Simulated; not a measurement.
NMR crystallography of BaTiO3 with a Ba vacancy: given against relaxed positions

Start: a supercell of BaTiO3 (cubic perovskite type, Pm-3m) built from a measured structure from the Crystallography Open Database (COD), with all atoms left at the host's positions.

Space group Im-3m (No. 229); a = 8.0120 Å.

| site | Wyckoff | site symmetry | x | y | z |
| --- | --- | --- | --- | --- | --- |
| Ba | 6b | 4/mm.m | 0.5000 | 0.5000 | 0.0000 |
| Ti | 8c | .-3m | 0.2500 | 0.2500 | 0.2500 |
| O | 24h | m.m2 | 0.5000 | 0.2500 | 0.2500 |

One atom of each set is listed; the run and its k-mesh use a cell of 19 atoms with edges of 6.94, 6.94, 6.94 Å.

All values are calculated (DFT, PBE, plane waves and PAW, scalar-relativistic, 420 eV cutoff, Γ-centred 3×3×3 k-points, Fermi–Dirac smearing 0.01 eV, cell charge -2), not measured.

The largest force at the start is 0.55 eV/Å. Relaxing the ions at fixed cell moves them by 0.049 Å at most (atom 8, O) and 0.039 Å rms. End positions:

Ba (0.5000, 0.5000, 0.0000)
Ti (0.2500, 0.2500, 0.2500)
O (0.5000, 0.2456, 0.2456)

| site | moved (Å) | first shell before | first shell after | V_zz before (10²¹ V/m²) | η before |
| --- | --- | --- | --- | --- | --- |
| Ba | 0.000 | 12 O at 2.83 Å | 12 O at 2.78–2.83 Å | -2.13 | 0.00 |
| Ti | 0.000 | 6 O at 2.00 Å | 6 O at 2.00 Å | -0.083 | 0.00 |
| O | 0.049 | 2 Ti at 2.00 Å, angle 180° | 2 Ti at 2.00 Å, angle 177° | 2.84 | 0.49 |

Task: What are V_zz and η after the relaxation?

Result: 

```json
{"site": "Ba", "V_zz after": "1.19", "η after": "0.00", "change of V_zz": "+3.32"}
{"site": "Ti", "V_zz after": "0.96", "η after": "0.00", "change of V_zz": "+1.04"}
{"site": "O", "V_zz after": "2.92", "η after": "0.37", "change of V_zz": "+0.08"}
```

The largest change of V_zz is on Ba, from -2.13 to 1.19. In per cent, |V_zz| changes by +3 on O (all sites that start above 0.5, bar those whose gradient vanishes or changes sign or whose main axis turns by over 40°). V_zz changes sign on Ba (same axis), Ti (same axis).

The defect repeats with the cell of 19 atoms, so it feels its images: sites between two images don't show the values beside a lone defect, and zeros or small values of η there can come from the images' arrangement. O carries a gradient in the pure host already, so the values there aren't the defect's effect alone. This high-symmetry form of BaTiO3 is unstable when cold, to polar off-centring of Ti. The symmetry of the cell holds that distortion back, wholly or in part, and it would change the field gradients, the more the larger the distortion. A uniform background compensates the cell's charge. Without spin–orbit coupling (the program notes it for Ba) the gradients can shift by some per cent, and by up to a factor of two, as the program warns.
Before: The cell keeps the host's lattice, where the PBE pressure is -10 GPa (in a charged cell this depends on the convention for the mean potential). The neighbours have not yet relaxed around the defect (largest force 0.55 eV/Å), so a real crystal will differ.
After: The cell keeps the host's lattice, where the PBE pressure is -9 GPa (in a charged cell this depends on the convention for the mean potential).

Of two timed runs behind this (inputs of 19 atoms), the shorter took 13 s of wall time and the longer 24 s, on one thread of Arm Neoverse V2. Launch command: `dft run input.yaml --threads 1 --pin off --max-ram 3072MiB --backend cpu --events-out ev --progress --plain --runs-dir out`. The machines were shared with other jobs. The program was a development build.
